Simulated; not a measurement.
**HfN: the effect of functional**

The system is HfN.

```xyz
2
Lattice="0.0000 2.4711 2.4711 2.4711 0.0000 2.4711 2.4711 2.4711 0.0000" Properties=species:S:1:pos:R:3 pbc="T T T"
Hf    0.0000    0.0000    0.0000
N     1.2355    1.2355    1.2355
```

The cell comes from a database or a generator and needn't be the stable form of this composition.

The cell isn't the ideal one: volume scaled by 1.02.

Alike in all runs:

- Program: an electronic-structure code
- Task: single point
- Potentials or basis: all-electron LAPW, scalar-relativistic
- Basis error allowed: 0.001 eV/atom
- k mesh: 9 × 9 × 9
- Occupations: fermi-dirac, width 0.05 eV
- Spin: no spin polarisation

| functional | cutoff | pressure (GPa) |
| --- | --- | --- |
| LDA | 386 eV (chosen from the basis error) | -12.9 |
| PBEsol | 386 eV (chosen from the basis error) | ? |
| r2SCAN | 387 eV (chosen from the basis error) | -5.9 |

Problem. What does the run with functional PBEsol give?

Solution. Pressure -8.5 GPa.

Wall-clock times with 2 atoms in the input: LDA single point, 24 s; PBEsol single point, 25 s; r2SCAN single point, 38 s. They ran on one thread of Arm Neoverse V1. This isn't a like-for-like benchmark. The hosts were shared, and the program was a development build.
